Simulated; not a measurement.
# Computed properties of WN

```
CELL_PARAMETERS angstrom
0.00000 2.06500 2.06500
2.06500 0.00000 2.06500
2.06500 2.06500 0.00000
ATOMIC_POSITIONS crystal
W 0.00000 0.00000 0.00000
N 0.50000 0.50000 0.50000
```

Atom numbers follow the list: W1, N2.

The cell is a database entry far from equilibrium at this level of theory, probably a faulty or high-pressure entry; it serves as a test geometry alone.

Spin polarisation is left out, and whether a magnetic state lies lower isn't shown here.

No spin–orbit coupling, which matters for the heavy atoms here.

Levels of theory: DFT, PBE, all-electron LAPW, scalar-relativistic; DFT, PBE, PAW with the program's default frozen-core files, scalar-relativistic.

For LAPW: a Γ-centred 14×14×14 k mesh, Fermi–Dirac smearing of 0.08 eV, basis error target 0.25 meV/atom, no spin polarisation. PAW takes a cutoff of 420 eV at this cell. The runs share mesh, smearing and spin set-up. Values come from LAPW unless marked.

```json
{
 "Band gap": "none: with an odd electron count and no spin polarisation the bands can't all be full, a metal in this set-up (spin order or a larger cell could open a gap)",
 "Löwdin charges (with 0.09 e of the cell spilling out of the atomic basis, so their sizes and signs hang on that basis)": "W1 0.76, N2 -0.67 e",
 "Pressure at this cell": "79.5 GPa",
 "Volume per atom": "8.81 Å³"
}
```

Problem. Give the computed value. Bader charges (from the PAW run).

Solution. W1 +1.71, N2 -1.71 e.

Problem. Predict this quantity. Density of states at the Fermi level (0.2 eV bin).

Solution. 1.15 states/eV per cell.

Cost: of two timed runs behind this (inputs of 2 atoms), the shorter needed 11 s of wall time and the longer 15 s, on one thread (processor not recorded). The program was a development build.
